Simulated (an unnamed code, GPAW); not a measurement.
## A script for CaH₂O₂ (GLLB-SC)

These are simulated results from GPAW 26.7.0, not measurements. The cell began as a measured structure and was relaxed with r2SCAN+rVV10 in plane waves (unnamed code). All runs are without spin polarisation.

It is trigonal, P-3m1 (No. 164); conventional cell a = 3.568 Å, c = 4.763 Å, 10.50 Å³ an atom. Ca is surrounded by 6 O at 2.36 Å; H is surrounded by 1 O at 0.96 Å; O is surrounded by 1 H at 0.96 Å and 3 Ca at 2.36 Å.

GLLB-SC is a model potential. Its fundamental gap is the Kohn-Sham gap plus a derivative discontinuity, which the script evaluates at the band edges among the listed k points. Its total energy isn't variational and serves nothing here.

run.py reads:

```python
import json
from ase import Atoms
from gpaw import GPAW, PW, FermiDirac

atoms = Atoms(['Ca', 'H', 'H', 'O', 'O'],
              cell=[[3.567665, 0.0, 0.0], [-1.783832, 3.089688, 0.0], [0.0, 0.0, 4.762898]],
              scaled_positions=[[-0.0, -0.0, 0.0], [0.333333, 0.666667, 0.55747], [0.666667, 0.333333, 0.44253], [0.333333, 0.666667, 0.759771], [0.666667, 0.333333, 0.240229]],
              pbc=True)
calc = GPAW(mode=PW(400), xc='GLLBSC', kpts={'size': (6, 6, 4), 'gamma': True},
            occupations=FermiDirac(0.02), maxiter=100, legacy_gpaw=True, txt='gpaw.txt')
atoms.calc = calc
res = {'energy': atoms.get_potential_energy(force_consistent=True)}
res['electrons'] = calc.get_number_of_electrons()
res['k'] = calc.get_ibz_k_points().tolist()
res['levels'] = [calc.get_eigenvalues(kpt=i).tolist() for i in range(len(res['k']))]
points = [[0.0, 0.0, 0.0], [0.5, 0.0, 0.0], [0.333333, 0.333333, 0.0], [0.0, 0.0, 0.5], [0.5, 0.0, 0.5], [0.333333, 0.333333, 0.5]]
bands = calc.fixed_density(kpts=points, symmetry='off', nbands=round(res['electrons']) // 2 + 6, convergence={'bands': -2}, txt='bands.txt')
res['points'] = [bands.get_eigenvalues(kpt=i).tolist() for i in range(len(points))]
homo, lumo = bands.get_homo_lumo()
potential = calc.hamiltonian.xc.response.calculate_discontinuity_potential(homo, lumo)
res['discontinuity'] = bands.hamiltonian.xc.response.calculate_discontinuity(potential)
json.dump(res, open('results.json', 'w'))
print('free energy (eV):', round(res['energy'], 5))
```

Command: `python run.py`.

The log gpaw.txt, trimmed of paths, versions and times, then the last line on the terminal. An iter line gives the energy in eV and the logarithms of the changes of orbitals (plane waves alone) and density (c: converged):

```
___ ___ ___ _ _ _
 |   |   |_  | | | |

 | | | | | . | | | |

 |__ |  _|___|_____|  26.7.0
 |___|_|

Input parameters:
  kpts: {gamma: True,
         size: (6, 6, 4)}
  maxiter: 100
  mode: {ecut: 400.0,
         name: pw}
  occupations: {fixmagmom: False,
                name: fermi-dirac,
                width: 0.02}
  xc: GLLBSC

System changes: positions, numbers, cell, pbc, initial_charges, initial_magmoms

Initialize ...

species:
  Ca:
    name:    Calcium
    Z:       20.0
    valence: 10
    core:    10
    charge:  0.0  # [|e|]
    compensation charges:
      type: gauss
      rc: 0.37  # [Å]
      lmax: 2
    cutoffs:
      filter: 2.10  # [Å]
      core: 1.17  # [Å]
    projectors
    | kind |    occ | energy [eV] | rcut [Å] |

    |------|--------|-------------|----------|

    |   3s |  2.000 |     -47.199 |    1.175 |

    |   4s |  2.000 |      -5.401 |    1.175 |

    |   3p |  6.000 |     -27.958 |    1.154 |

    |    p |        |      -0.747 |    1.154 |

    |    d |        |       0.000 |    0.937 |

    Using partial waves for Ca as LCAO basis

  H:
    name:    Hydrogen
    Z:       1.0
    valence: 1
    core:    0
    charge:  0.0  # [|e|]
    compensation charges:
      type: gauss
      rc: 0.15  # [Å]
      lmax: 2
    cutoffs:
      filter: 0.85  # [Å]
      core: 0.53  # [Å]
    projectors
    | kind |    occ | energy [eV] | rcut [Å] |

    |------|--------|-------------|----------|

    |   1s |  1.000 |     -10.450 |    0.476 |

    |    s |        |      16.761 |    0.476 |

    |    p |        |       0.000 |    0.476 |

    Using partial waves for H as LCAO basis

  O:
    name:    Oxygen
    Z:       8.0
    valence: 6
    core:    2
    charge:  0.0  # [|e|]
    compensation charges:
      type: gauss
      rc: 0.21  # [Å]
      lmax: 2
    cutoffs:
      filter: 1.17  # [Å]
      core: 0.83  # [Å]
    projectors
    | kind |    occ | energy [eV] | rcut [Å] |

    |------|--------|-------------|----------|

    |   2s |  2.000 |     -28.986 |    0.688 |

    |   2p |  4.000 |     -13.358 |    0.598 |

    |    s |        |      -1.774 |    0.688 |

    |    p |        |      13.853 |    0.598 |

    |    d |        |       0.000 |    0.619 |

    Using partial waves for O as LCAO basis

Reference energy: -22578.661336  # eV

Spin-paired calculation

Convergence criteria:
 Maximum [total energy] change in last 3 cyles: 0.0005 eV / valence electron
 Maximum integral of absolute [dens]ity change: 0.0001 electrons / valence electron
 Maximum integral of absolute [eigenst]ate change: 4e-08 eV^2 / valence electron
 Maximum number of scf [iter]ations: 100
 (Square brackets indicate name in SCF output, whereas a 'c' in
 the SCF output indicates the quantity has converged.)

Symmetries present (total): 2

  ( 1  0  0)  (-1  0  0)
  ( 0  1  0)  ( 0 -1  0)
  ( 0  0  1)  ( 0  0 -1)

144 k-points: 6 x 6 x 4 Monkhorst-Pack grid + [1/12,1/12,1/8]
76 k-points in the irreducible part of the Brillouin zone
       k-points in crystal coordinates                weights
   0:     0.00000000    0.00000000    0.00000000          1/144
   1:     0.00000000    0.00000000    0.25000000          2/144
   2:     0.00000000    0.00000000    0.50000000          1/144
   3:     0.00000000    0.16666667   -0.25000000          2/144
   4:     0.00000000    0.16666667    0.00000000          2/144
   5:     0.00000000    0.16666667    0.25000000          2/144
   6:     0.00000000    0.16666667    0.50000000          2/144
   7:     0.00000000    0.33333333   -0.25000000          2/144
   8:     0.00000000    0.33333333    0.00000000          2/144
   9:     0.00000000    0.33333333    0.25000000          2/144
          ...
  75:     0.50000000    0.50000000    0.50000000          1/144

Wave functions: Plane wave expansion
  Cutoff energy: 400.000 eV
  Number of coefficients (min, max): 940, 968
  Pulay-stress correction: 0.000000 eV/Ang^3 (de/decut=0.000000)
  Using FFTW library
  ScaLapack parameters: grid=1x1, blocksize=None
  Wavefunction extrapolation:
    Improved wavefunction reuse through dual PAW basis

Occupation numbers: Fermi-Dirac:
  width: 0.0200  # eV

Eigensolver
   Davidson(niter=2)

Densities:
  Coarse grid: 18*18*24 grid
  Fine grid: 36*36*48 grid
  Total Charge: 0.000000

Density mixing:
  Method: separate
  Backend: msr1
  Linear mixing parameter: 0.05
  old densities: 10
  Width of damping distribution: 1.1
  Damping of long wavelength oscillations: 20

Hamiltonian:
  XC and Coulomb potentials evaluated on a 36*36*48 grid
  Using the GLLBSC Exchange-Correlation functional
  External potential:
    NoExternalPotential

XC parameters: GLLBSC functional being used consists of
  -----------------------------------------------------------------------
  | Weight | Module     | Description                                   |

  -----------------------------------------------------------------------
  |  1.000 | SCREENING  | GGA_X_PBE_SOL with 2 nearest neighbor stencil |

  |  1.000 | RESPONSE   | eps=0.0500 eV                                 |

  |  1.000 | XC         | GGA_C_PBE_SOL with 2 nearest neighbor stencil |

  -----------------------------------------------------------------------

Total number of cores used: 1

Number of atoms: 5
Number of atomic orbitals: 15
Number of bands in calculation: 15
Number of valence electrons: 24
Bands to converge: occupied

... initialized

Initializing position-dependent things.

Density initialized from atomic densities
Creating initial wave functions:
  15 bands from LCAO basis set
Positions:
   0 Ca     0.000000    0.000000    0.000000    ( 0.0000,  0.0000,  0.0000)
   1 H     -0.000001    2.059793    2.655173    ( 0.0000,  0.0000,  0.0000)
   2 H      1.783834    1.029895    2.107725    ( 0.0000,  0.0000,  0.0000)
   3 O     -0.000001    2.059793    3.618712    ( 0.0000,  0.0000,  0.0000)
   4 O      1.783834    1.029895    1.144186    ( 0.0000,  0.0000,  0.0000)

Unit cell:
           periodic     x           y           z      points  spacing
  1. axis:    yes    3.567665    0.000000    0.000000    18     0.1716
  2. axis:    yes   -1.783832    3.089688    0.000000    18     0.1716
  3. axis:    yes    0.000000    0.000000    4.762898    24     0.1985

  Lengths:   3.567665   3.567664   4.762898
  Angles:   90.000000  90.000000 119.999997

Effective grid spacing dv^(1/3) = 0.1890

iter:   1   -31.216853
iter:   2   -33.194888   -0.82  -0.88
iter:   3   -32.580298   +0.27  -0.87
iter:   4   -26.307576   -0.21  -0.72
iter:   5   -25.726897   -1.07  -1.32
iter:   6   -25.225500   -2.68  -1.80
iter:   7   -25.100350   -2.25  -1.99
iter:   8   -25.134481   -3.07  -2.17
iter:   9   -25.210318   -3.22  -2.34
iter:  10   -25.199205   -4.61  -3.14
iter:  11   -25.193666   -5.61  -3.71
iter:  12   -25.193264c  -6.91  -4.35c
iter:  13   -25.193396c  -7.23  -4.68c
iter:  14   -25.193388c  -8.18c -4.86c

Converged after 14 iterations.

Energy contributions relative to reference atoms: (reference = -22578.661336)

Kinetic:        +20.120526
Potential:      -14.080705
External:        +0.000000
XC:             -30.222441
Entropy (-ST):   -0.000000
Local:           -1.010768
SIC:             +0.000000
--------------------------
Free energy:    -25.193388
Extrapolated:   -25.193388

GLLBSC response reference energy: -1.36595 eV (from HOMO)

Showing only first 2 kpts
 Kpt  Band  Eigenvalues  Occupancy
  0    10     -1.36618    2.00000
  0    11     -1.36607    2.00000
  0    12      4.30188    0.00000
  0    13      8.27563    0.00000

  1    10     -1.48762    2.00000
  1    11     -1.48755    2.00000
  1    12      4.98975    0.00000
  1    13      7.96873    0.00000

Fermi level: 2.95532

Gap: 5.668 eV
Transition (v -> c):
  (s=0, k=0, n=11, [0.00, 0.00, 0.00]) -> (s=0, k=0, n=12, [0.00, 0.00, 0.00])
No difference between direct/indirect transitions

free energy (eV): -25.19339
```

The gap in the log is over the mesh alone; results.json adds the listed points. GLLB-SC gives a gap of 8.11 eV (5.668 eV Kohn-Sham over the listed points plus 2.446 eV discontinuity). On the same cell, plane-wave PBE (unnamed code, 12×12×6 k points and the special points) gives a gap of 4.40 eV and r2SCAN a gap of 5.00 eV; on shared hosts these took about 6.2 and 14 core-seconds on the 5-atom cell. Semilocal gaps usually lie below measured ones.
